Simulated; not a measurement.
The system is HfTe2.

```
CELL_PARAMETERS angstrom
3.99240 0.00000 0.00000
-1.99620 3.45752 0.00000
0.00000 0.00000 7.03236
ATOMIC_POSITIONS crystal
Hf 0.00000 0.00000 0.00000
Te 0.66667 0.33333 0.75270
Te 0.33333 0.66667 0.24730
```

The cell is a database's computed one.

- Program: an electronic-structure code
- Task: relaxation of cell and atoms
- Functional: BLYP
- Potentials or basis: built-in PAW
- Cutoff: 420 eV (not typed: the program's choice for these potentials)
- k mesh: 8 × 8 × 4
- Occupations: fermi-dirac, width 0.05 eV
- Spin: no spin polarisation

At the start: volume 32.36 Å³/atom.

How do energy, volume and symmetry change on relaxing?

It ends after 20 steps and the volume is 49.19 Å³/atom (+52.0 %); space group P-3m1 (No. 164, to 0.05 Å).

Step by step:
```
step  energy change (eV)  largest force (eV/Å)  volume (Å³)
   1              0.0000                0.3750        97.07
   2             -0.0798                0.3390       111.39
   3             -0.1066                0.1038       111.90
   4             -0.1166                0.0388       111.59
   5             -0.1219                0.0160       113.89
   6             -0.1249                0.0183       118.20
   7             -0.1251                0.0098       117.88
   8             -0.1314                0.0110       117.88
   9             -0.1350                0.0040       120.87
  10             -0.1396                0.0329       125.88
  11             -0.1425                0.0033       130.61
  12             -0.1427                0.0020       132.60
  13             -0.1427                0.0027       133.02
  14             -0.1460                0.0025       133.02
  15             -0.1473                0.0010       135.83
  16             -0.1488                0.0315       140.84
  17             -0.1499                0.0009       145.69
  18             -0.1498                0.0076       147.24
  19             -0.1498                0.0020       147.58
  20             -0.1520                0.0018       147.58
```

Final structure:
```
Hf Te
1.0
     4.12111    0.00000    0.00000
    -2.06055    3.56899    0.00000
     0.00000    0.00000   10.03361
Hf Te
1 2
Direct
  0.00000 0.00000 0.00000
  0.66667 0.33333 0.82688
  0.33333 0.66667 0.17312
```

Caveat: the volume moved by over 15 %; the plane-wave basis is chosen anew once the cell has moved, so the energies of steps on either side of that aren't comparable; this functional lacks dispersion, which binds the layers, so the pressure and a relaxed spacing across them are unreliable, and here the layers came unbound; the PAW data sets come from PBE, with cores solved anew for the run's functional, which leaves a small shift of forces and pressure.

Timing: the BLYP cell relaxation behind this (3 atoms in its input) needed 94 s on 2 threads of Arm Neoverse V2, with a peak memory of 0.5 GiB. The command was `dft run input.yaml --threads 2 --pin off --max-ram 5120MiB --backend cpu --events-out ev --progress --plain --runs-dir out`. The host was shared, and the program was a development build.
